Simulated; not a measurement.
The system is GaAs.

```xyz
2
Lattice="0.0000 2.8268 2.8268 2.8268 0.0000 2.8268 2.8268 2.8268 0.0000" Properties=species:S:1:pos:R:3 pbc="T T T"
As    4.2403    4.2403    4.2403
Ga    0.0000    0.0000    0.0000
```

Program: an electronic-structure code. Alike in all runs: potentials or basis all-electron LAPW, scalar-relativistic; no spin polarisation; cell as given.

Question: Order these runs on this cell by their band gap on the k mesh, lowest first.
A. level r2SCAN; k mesh 8 × 8 × 8; cutoff (eV) 316; smearing fermi-dirac 0.05 eV; basis error allowed 0.001 eV/atom
B. level PBE; k mesh 6 × 6 × 6; cutoff (eV) 267; smearing fermi-dirac 0.06 eV; basis error allowed 0.004 eV/atom
C. level LDA; k mesh 8 × 8 × 8; cutoff (eV) 316; smearing fermi-dirac 0.05 eV; basis error allowed 0.001 eV/atom

Answer: C (0.28 eV), B (0.52 eV), A (1.02 eV).

A k mesh can miss the band edges.

Not every run made on this cell is shown here.

Cost: 3 timed runs behind this (inputs of 2 atoms) needed 7 to 65 s of wall time each, on one thread of Arm Neoverse V1 or Intel Xeon at 2.5 GHz (Skylake/Cascade Lake). The hosts were shared with other jobs. The program was a development build.
